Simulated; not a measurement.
Clusters are cut from relaxed bulk CuCl (P6_3mc, not its usual structure, 19.95 Å³/atom, gap on the mesh 0.56 eV) and relaxed in a periodic box with vacuum; the excess energy counts from that bulk.

The calculation used an electronic-structure code, DFT PBE, scalar-relativistic, plane waves, PAW.

Settings: cutoff 420 eV, Γ-centred mesh 1×1×1 on the computed 8-atom cell, Gaussian smearing of 0.05 eV; collinear spin from starting moments 0.4 0.4 0.4 0.4 0.4 0.4 0.4 0.4 μB.

Start (Cu4Cl4, sphere cut):

```
CELL_PARAMETERS angstrom
12.30000 0.00000 0.00000
0.00000 12.10000 0.00000
0.00000 0.00000 13.10000
ATOMIC_POSITIONS crystal
Cu 0.50000 0.45442 0.65184
Cu 0.34468 0.36327 0.41089
Cu 0.65532 0.36327 0.41089
Cu 0.50000 0.63673 0.41089
Cl 0.50000 0.45442 0.34816
Cl 0.34468 0.36327 0.58911
Cl 0.65532 0.36327 0.58911
Cl 0.50000 0.63673 0.58911
```

Task: Relax it.

Result: The free energy falls by 423 meV/atom.

| Quantity | Value |
| --- | --- |
| excess energy (eV per host atom) | 0.092 |
| gap on the mesh (eV) | 2.56 |
| highest filled level or Fermi level under vacuum (eV) | 5.43 |
| size of the moment (μB per cell) | 0.00 |

Relaxed structure:
```
Cu Cl
1.0
    12.30000    0.00000    0.00000
     0.00000   12.10000    0.00000
     0.00000    0.00000   13.10000
Cu Cl
4 4
Direct
  0.50000 0.45439 0.60105
  0.39715 0.39406 0.44086
  0.60285 0.39406 0.44086
  0.50000 0.57513 0.44087
  0.50000 0.45441 0.31148
  0.33483 0.35753 0.58829
  0.66517 0.35753 0.58829
  0.50000 0.64827 0.58830
```

Each run keeps its start's symmetry and one magnetic start, so lower states can exist.

Time: 87 s on 4 threads of Intel(R) Xeon(R) Platinum 8488C (Sapphire Rapids) (shared host), peak memory 1.7 GiB.